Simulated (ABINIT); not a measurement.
# LiO (Pm-3m) in ABINIT: a series of runs

The runs below take LiO through band structure, with r2SCAN, SCAN, TB-mBJ.

Everything below comes from runs of ABINIT 10.8.3 (patched build). Logs are shortened: lines on timing, memory, paths and dates and some standing lists are left out, and cuts for length are marked. The log counts tension as positive stress, the text compression.

## 1. Starting point

Symmetry: Pm-3m, No. 221, cubic system. Conventional cell: a = 2.538 Å, b = 2.538 Å, c = 2.538 Å, α = 90.00°, β = 90.00°, γ = 90.00°. O (site symmetry m-3m) has 8 Li at 2.20 Å as nearest neighbours. Around Li (site symmetry m-3m) lie 8 O at 2.20 Å.

The cell comes from a database or a generator and needn't be the stable form of this composition.

## 2. Band structure, r2SCAN

File run.abi:

```
# Datasets: ground state, then fixed potential
ndtset 2

# Pseudopotentials
pp_dirpath "./"
pseudos "O.GGA_PBE-JTH.xml, Li.GGA_PBE-JTH.xml"

# Structure
acell 3*1.0 Angstrom
rprim
     2.5381210000     0.0000000000     0.0000000000
     0.0000000000     2.5381210000     0.0000000000
     0.0000000000     0.0000000000     2.5381210000
ntypat 2
znucl 8 3
natom 2
typat 1 2
xred
     0.0000000000     0.0000000000     0.0000000000
     0.5000000000     0.5000000000     0.5000000000

# Plane-wave basis
ecut 761.918815 eV
pawecutdg 50.0

# Exchange and correlation
ixc -497498
usekden 1
pawxcdev 0

# Bands and occupations
occopt 3
tsmear 0.00183747

# SCF cycle
nstep 100

# Output
iomode 3
prtwf 0
prteig 0
prtebands 0
prtden1 1
prtkden1 1

# Dataset 1
kptopt1 1
ngkpt1 10 10 10
nshiftk1 1
shiftk1 0.0 0.0 0.0
nband1 9
tolvrs1 1.0e-7

# Dataset 2: bands along G-X-M-G-R-X
iscf2 -2
getden2 1
getkden2 1
nband2 15
nbdbuf2 4
tolwfr2 1.0e-11
kptopt2 -5
ndivsm2 8
prteig2 1
kptbounds2
     0.0000000000     0.0000000000     0.0000000000
     0.0000000000     0.5000000000     0.0000000000
     0.5000000000     0.5000000000     0.0000000000
     0.0000000000     0.0000000000     0.0000000000
     0.5000000000     0.5000000000     0.5000000000
     0.0000000000     0.5000000000     0.0000000000
```

Potentials or basis: JTH PAW PBE v2.0.

On the command line:

```sh
$ abinit run.abi > log 2>&1
```

run.abo:

```text
.Version 10.8.3 of ABINIT
 DATASET    1 : space group Pm -3 m (#221); Bravais cP (primitive cubic)
================================================================================
 Values of the parameters that define the memory need for DATASET  1.
     intxc =       0    ionmov =       0      iscf =      17    lmnmax =       9
     lnmax =       5     mgfft =      24  mpssoang =       2    mqgrid =    3001
     natom =       2  nloc_mem =       2    nspden =       1   nspinor =       1
    nsppol =       1      nsym =      48    n1xccc =       1    ntypat =       2
    occopt =       3   xclevel =       2
       mpw =         792          nfft =       13824          nkpt =          56
 PAW method is used; the additional fine FFT grid is defined by:
   mgfftf=        32    nfftf =     32768
================================================================================
================================================================================

 DATASET    2 : space group Pm -3 m (#221); Bravais cP (primitive cubic)
================================================================================
 Values of the parameters that define the memory need for DATASET  2.
     intxc =       0    ionmov =       0      iscf =      -2    lmnmax =       9
     lnmax =       5     mgfft =      24  mpssoang =       2    mqgrid =    3001
     natom =       2  nloc_mem =       2    nspden =       1   nspinor =       1
    nsppol =       1      nsym =      48    n1xccc =       1    ntypat =       2
    occopt =       3   xclevel =       2
       mpw =         799          nfft =       13824          nkpt =          53
 PAW method is used; the additional fine FFT grid is defined by:
   mgfftf=        32    nfftf =     32768
================================================================================
================================================================================

--------------------------------------------------------------------------------
------------- Echo of variables that govern the present computation ------------
--------------------------------------------------------------------------------
 -outvars: echo values of preprocessed input variables --------
            acell      1.8897261259E+00  1.8897261259E+00  1.8897261259E+00 Bohr
              amu      1.59994000E+01  6.94100000E+00
             ecut      2.80000000E+01 Hartree
           getden1          0
           getden2          1
          getkden1          0
          getkden2          1
             iscf1         17
             iscf2         -2
                       outvar_i_n : Printing only first  50 k-points.
              ixc     -497498
           jdtset        1    2
                       outvar_i_n : Printing only first  50 k-points.
           kptopt1          1
           kptopt2         -5
         kptrlatt       10    0    0      0   10    0      0    0   10
          kptrlen1     4.79635356E+01
          kptrlen2     3.00000000E+01
            natom           2
            nband1          9
            nband2         15
           nbdbuf1          0
           nbdbuf2          4
           ndtset           2
           ndivsm1          0
           ndivsm2          8
            ngfft          24      24      24
          ngfftdg          32      32      32
             nkpt1         56
             nkpt2         53
            nstep         100
             nsym          48
           ntypat           2
                       prtocc : prtvol=0, do not print more k-points.
           occopt           3
        pawecutdg      5.00000000E+01 Hartree
         pawxcdev           0
        prtebands           0
           prteig1          0
           prteig2          1
          prtkden           1
            prtwf           0
            rprim      2.5381210000E+00  0.0000000000E+00  0.0000000000E+00
                       0.0000000000E+00  2.5381210000E+00  0.0000000000E+00
                       0.0000000000E+00  0.0000000000E+00  2.5381210000E+00
           shiftk1     0.00000000E+00  0.00000000E+00  0.00000000E+00
           shiftk2     5.00000000E-01  5.00000000E-01  5.00000000E-01
          spgroup         221
           tolvrs1     1.00000000E-07
           tolvrs2     0.00000000E+00
           tolwfr1     0.00000000E+00
[... 264 lines left out ...]
  9.41E-12  2.25E-12  9.23E-12  1.06E-12  2.85E-12  3.26E-12  2.99E-12  1.98E-13
  7.19E-12  7.06E-12  7.18E-12  7.26E-08  2.23E-06  7.97E-06  4.22E-05
 -1.6161E+00 -6.6156E-01  8.5009E-03  1.6532E-02  1.6532E-02  3.7816E-01
  6.8235E-01  6.9707E-01  8.3420E-01  8.3420E-01  8.5748E-01  1.4115E+00
[... 293 lines left out ...]
  5.9767E-01  6.9298E-01  7.8891E-01  8.9328E-01  1.0554E+00  1.1731E+00
  1.3208E+00  1.3810E+00  1.4982E+00
 Non-SCF case, kpt   52 (  0.04545  0.50000  0.04545), residuals and eigenvalues=
  5.44E-12  3.75E-12  5.17E-12  3.07E-12  5.93E-12  6.14E-12  1.70E-12  1.20E-12
  1.51E-12  3.24E-12  5.80E-12  4.85E-09  3.10E-08  1.74E-05  4.25E-04
 -1.6143E+00 -6.3049E-01 -1.3415E-01  3.2804E-02  3.4939E-02  4.1566E-01
  6.0552E-01  7.4548E-01  7.7677E-01  8.8586E-01  9.8174E-01  1.2497E+00
  1.2963E+00  1.4178E+00  1.5161E+00
 Non-SCF case, kpt   53 (  0.00000  0.50000  0.00000), residuals and eigenvalues=
  2.22E-12  2.92E-12  1.26E-12  8.53E-12  1.84E-12  7.47E-13  4.85E-12  5.35E-12
  1.42E-13  1.68E-12  5.57E-13  3.02E-09  1.24E-06  8.93E-06  1.34E-04
 -1.6143E+00 -6.3178E-01 -1.3493E-01  3.7436E-02  3.7436E-02  4.0866E-01
  6.0815E-01  7.7260E-01  7.7260E-01  8.8327E-01  9.4755E-01  1.2880E+00
  1.2880E+00  1.4223E+00  1.4954E+00

Result for kinetic energy density :

--------------------------------------------------------------------------------
 Total kinetic energy density [Ha/Bohr^3]
)     Maximum=    2.6603E+00  at reduced coord.    0.0000    0.0000    0.0000
)     Minimum=    5.0249E-03  at reduced coord.    0.5000    0.5000    0.0000
   Integrated=    9.0498E+00
--------------------------------------------------------------------------------

--- !ResultsGS
iteration_state: {dtset: 2, }
comment   : Summary of ground state results
lattice_vectors:
- [  4.7963536,   0.0000000,   0.0000000, ]
- [  0.0000000,   4.7963536,   0.0000000, ]
- [  0.0000000,   0.0000000,   4.7963536, ]
lattice_lengths: [   4.79635,    4.79635,    4.79635, ]
lattice_angles: [ 90.000,  90.000,  90.000, ] # degrees, (23, 13, 12)
lattice_volume:   1.1034015E+02
convergence: {deltae:  0.000E+00, res2:  0.000E+00, residm:  9.971E-12, diffor:  0.000E+00, }
etotal    :  -2.34192065E+01
entropy   :   0.00000000E+00
fermie    :   2.28584444E-02
cartesian_stress_tensor: null
pressure_GPa: null
xred      :
- [  0.0000E+00,   0.0000E+00,   0.0000E+00,  O]
- [  5.0000E-01,   5.0000E-01,   5.0000E-01, Li]
cartesian_forces: null
force_length_stats: {min: null, max: null, mean: null, }
...

 Integrated electronic density in atomic spheres:
 ------------------------------------------------
 Atom  Sphere_radius  Integrated_density
    1        1.41465          4.42402635
    2        1.60265          2.07588280

================================================================================

 ----iterations are completed or convergence reached----

 Mean square residual over all n,k,spin=   35.066E-13; max=  99.709E-13
 reduced coordinates (array xred) for    2 atoms
       0.000000000000      0.000000000000      0.000000000000
       0.500000000000      0.500000000000      0.500000000000

 cartesian coordinates (angstrom) at end:
    1      0.00000000000000     0.00000000000000     0.00000000000000
    2      1.26906050000000     1.26906050000000     1.26906050000000
 length scales=  1.889726125908  1.889726125908  1.889726125908 bohr
              =  1.000000000000  1.000000000000  1.000000000000 angstroms
 Eigenvalues (hartree) for nkpt=  53  k points:
 kpt#   1, nband= 15, wtk=  1.00000, kpt=  0.0000  0.0000  0.0000 (reduced coord)
  -1.61620   -0.66260    0.01576    0.01576    0.01576    0.37456    0.69367    0.69367
   0.83622    0.83622    0.83622    1.43423    1.43423    1.43424    1.55213
 kpt#   2, nband= 15, wtk=  1.00000, kpt=  0.0000  0.0625  0.0000 (reduced coord)
  -1.61613   -0.66156    0.00850    0.01653    0.01653    0.37816    0.68235    0.69707
   0.83420    0.83420    0.85748    1.41149    1.41149    1.43744    1.46775
 kpt#   3, nband= 15, wtk=  1.00000, kpt=  0.0000  0.1250  0.0000 (reduced coord)
  -1.61593   -0.65856   -0.01105    0.01876    0.01876    0.38698    0.66021    0.70727
   0.82824    0.82824    0.90949    1.36973    1.37110    1.37110    1.44700
 kpt#   4, nband= 15, wtk=  1.00000, kpt=  0.0000  0.1875  0.0000 (reduced coord)
  -1.61563   -0.65392   -0.03798    0.02215    0.02215    0.39684    0.63958    0.72423
   0.81877    0.81877    0.97979    1.27774    1.33575    1.33575    1.46279
 kpt#   5, nband= 15, wtk=  1.00000, kpt=  0.0000  0.2500  0.0000 (reduced coord)
  -1.61528   -0.64820   -0.06713    0.02623    0.02623    0.40432    0.62446    0.74791
   0.80683    0.80683    1.06339    1.19252    1.31081    1.31081    1.48495
 kpt#   6, nband= 15, wtk=  1.00000, kpt=  0.0000  0.3125  0.0000 (reduced coord)
  -1.61492   -0.64219   -0.09420    0.03043    0.03043    0.40819    0.61523    0.77814
[... 128 lines left out ...]
  -1.61345   -0.61286   -0.12181   -0.01466    0.00344    0.48503    0.56650    0.58765
   0.83292    0.91889    1.02314    1.23191    1.24481    1.41706    1.53410
 kpt#  50, nband= 15, wtk=  1.00000, kpt=  0.1364  0.5000  0.1364 (reduced coord)
  -1.61381   -0.62068   -0.12770    0.00340    0.01686    0.46005    0.58465    0.63834
   0.80808    0.90467    1.09305    1.14521    1.30752    1.36137    1.50370
 kpt#  51, nband= 15, wtk=  1.00000, kpt=  0.0909  0.5000  0.0909 (reduced coord)
  -1.61410   -0.62670   -0.13179    0.02034    0.02778    0.43455    0.59767    0.69298
   0.78891    0.89328    1.05541    1.17309    1.32085    1.38097    1.49815
 kpt#  52, nband= 15, wtk=  1.00000, kpt=  0.0455  0.5000  0.0455 (reduced coord)
  -1.61428   -0.63049   -0.13415    0.03280    0.03494    0.41566    0.60552    0.74548
   0.77677    0.88586    0.98174    1.24965    1.29627    1.41777    1.51615
 kpt#  53, nband= 15, wtk=  1.00000, kpt=  0.0000  0.5000  0.0000 (reduced coord)
  -1.61435   -0.63178   -0.13493    0.03744    0.03744    0.40866    0.60815    0.77260
   0.77260    0.88327    0.94755    1.28803    1.28804    1.42231    1.49537

== END DATASET(S) ==============================================================
================================================================================

 -outvars: echo values of variables after computation  --------
            acell      1.8897261259E+00  1.8897261259E+00  1.8897261259E+00 Bohr
           etotal1    -2.3419206469E+01
            fcart1    -0.0000000000E+00 -0.0000000000E+00 -0.0000000000E+00
                      -0.0000000000E+00 -0.0000000000E+00 -0.0000000000E+00
            rprim      2.5381210000E+00  0.0000000000E+00  0.0000000000E+00
                       0.0000000000E+00  2.5381210000E+00  0.0000000000E+00
                       0.0000000000E+00  0.0000000000E+00  2.5381210000E+00
           strten1     2.7350379603E-04  2.7350379603E-04  2.7350379603E-04
                       0.0000000000E+00  0.0000000000E+00  0.0000000000E+00
           xangst      0.0000000000E+00  0.0000000000E+00  0.0000000000E+00
                       1.2690605000E+00  1.2690605000E+00  1.2690605000E+00
             xred      0.0000000000E+00  0.0000000000E+00  0.0000000000E+00
                       5.0000000000E-01  5.0000000000E-01  5.0000000000E-01
 Calculation completed.
```

It took 31 s on 1 thread of Intel Xeon 6975P-C (Granite Rapids), shared host; peak memory 0.11 GiB.

Results:

```yaml
Free_energy: -637.2691 eV
Pressure: -8.0 GPa
Band_gap_on_the_k_mesh: none (metal or under the smearing width)
Valence_electrons_inside_the_program's_atomic_spheres: O 4.42; Li 2.08
```

Levels at the corners of the path, in eV from the Fermi level:
| point | band 1 | band 2 | band 3 | band 4 | band 5 | band 6 | band 7 | band 8 | band 9 | band 10 |
| --- | --- | --- | --- | --- | --- | --- | --- | --- | --- | --- |
| Γ | -44.60 | -18.65 | -0.19 | -0.19 | -0.19 | 9.57 | 18.25 | 18.25 | 22.13 | 22.13 |
| X | -44.55 | -17.81 | -4.29 | 0.40 | 0.40 | 10.50 | 15.93 | 20.40 | 20.40 | 23.41 |
| M | -44.51 | -16.82 | -3.74 | -3.74 | 0.81 | 12.92 | 15.16 | 15.16 | 20.68 | 24.62 |
| Γ | -44.60 | -18.65 | -0.19 | -0.19 | -0.19 | 9.57 | 18.25 | 18.25 | 22.13 | 22.13 |
| R | -44.47 | -16.00 | -2.39 | -2.39 | -2.39 | 10.70 | 10.70 | 10.70 | 26.43 | 26.63 |
| X | -44.55 | -17.81 | -4.29 | 0.40 | 0.40 | 10.50 | 15.93 | 20.40 | 20.40 | 23.41 |

Caveat: totals of a meta-GGA on PAW files have another zero than those of a GGA; the PAW data sets were made with another functional, which shifts forces and pressure a little; an odd number of electrons without spin polarisation forces a metal; a magnetic or distorted state may lie lower.

## 3. Band structure, SCAN

run.abi: that of step 2 with these lines changed.

```diff
@@ -26,3 +26,3 @@
 # Exchange and correlation
-ixc -497498
+ixc -263267
 usekden 1
```

Potentials or basis: JTH PAW PBE v2.0.

On the command line:

```sh
$ abinit run.abi > log 2>&1
```

Wall time 29 s (1 thread of Intel Xeon 6975P-C (Granite Rapids), shared host); peak memory 0.11 GiB.

Results (log left out):

- Free energy: -637.8544 eV
- Pressure: -8.7 GPa
- Band gap on the k mesh: none (metal or under the smearing width)
- Valence electrons inside the program's atomic spheres: O 4.43; Li 2.08

Levels at the corners of the path, in eV from the Fermi level:
| point | band 3 | band 4 | band 5 | band 6 | band 7 | band 8 |
| --- | --- | --- | --- | --- | --- | --- |
| Γ | -0.19 | -0.19 | -0.19 | 9.50 | 18.21 | 18.21 |
| X | -4.29 | 0.40 | 0.40 | 10.43 | 15.86 | 20.34 |
| M | -3.73 | -3.73 | 0.81 | 12.87 | 15.08 | 15.08 |
| Γ | -0.19 | -0.19 | -0.19 | 9.50 | 18.21 | 18.21 |
| R | -2.39 | -2.39 | -2.39 | 10.64 | 10.64 | 10.64 |
| X | -4.29 | 0.40 | 0.40 | 10.43 | 15.86 | 20.34 |

Caveat: totals of a meta-GGA on PAW files have another zero than those of a GGA; the PAW data sets were made with another functional, which shifts forces and pressure a little; an odd number of electrons without spin polarisation forces a metal; a magnetic or distorted state may lie lower.

## 4. Band structure, TB-mBJ

run.abi: that of step 3 with these lines changed.

```diff
@@ -26,3 +26,3 @@
 # Exchange and correlation
-ixc -263267
+ixc -208012
 usekden 1
@@ -36,2 +36,5 @@
 nstep 100
+diemix 0.3
+optforces 0
+optstress 0
```

On the command line:

```sh
$ abinit run.abi > log 2>&1
```

It took 74 s on 1 thread of Intel Xeon 6975P-C (Granite Rapids), shared host; peak memory 0.11 GiB.

The run converged. Its results:

```
Band gap on the k mesh                                : none (metal or under the smearing width)
Valence electrons inside the program's atomic spheres : O 4.50; Li 2.06
```

Levels at the corners of the path, in eV from the Fermi level:
```csv
point,band 2,band 3,band 4,band 5,band 6,band 7,band 8,band 9
Γ,-18.95,-0.14,-0.14,-0.14,10.50,18.84,18.84,24.55
X,-18.20,-3.96,0.35,0.35,12.09,17.26,22.36,22.36
M,-17.38,-3.37,-3.37,0.73,14.29,17.24,17.24,20.63
Γ,-18.95,-0.14,-0.14,-0.14,10.50,18.84,18.84,24.55
R,-16.68,-2.31,-2.31,-2.31,12.87,12.87,12.87,27.24
X,-18.20,-3.96,0.35,0.35,12.09,17.26,22.36,22.36
```

Caveat: the constant c of TB-mBJ comes from the pseudo density here, which moves gaps by up to 0.3 eV between sets of potentials; the PAW data sets were made with another functional, which shifts forces and pressure a little; an odd number of electrons without spin polarisation forces a metal; a magnetic or distorted state may lie lower.

## 5. Overview

```csv
level,gap on the mesh (eV),pressure (GPa)
r2SCAN,none,-8.0
SCAN,none,-8.7
TB-mBJ,none,-
```

Alike in all rows: task band structure; potentials or basis JTH PAW PBE v2.0; no spin polarisation; cell as given; k mesh 10 × 10 × 10; cutoff (eV) 762; smearing fermi-dirac 0.05 eV.

Every run on the cell as given and a fine mesh finds a metal.

Caveats: the PAW data sets were made with another functional, which shifts forces and pressure a little; an odd number of electrons without spin polarisation forces a metal; a magnetic or distorted state may lie lower; totals of a meta-GGA on PAW files have another zero than those of a GGA (some runs); the constant c of TB-mBJ comes from the pseudo density here, which moves gaps by up to 0.3 eV between sets of potentials (some runs).

Total energies depend on the potentials used, so only differences within one code and one set of settings carry meaning.
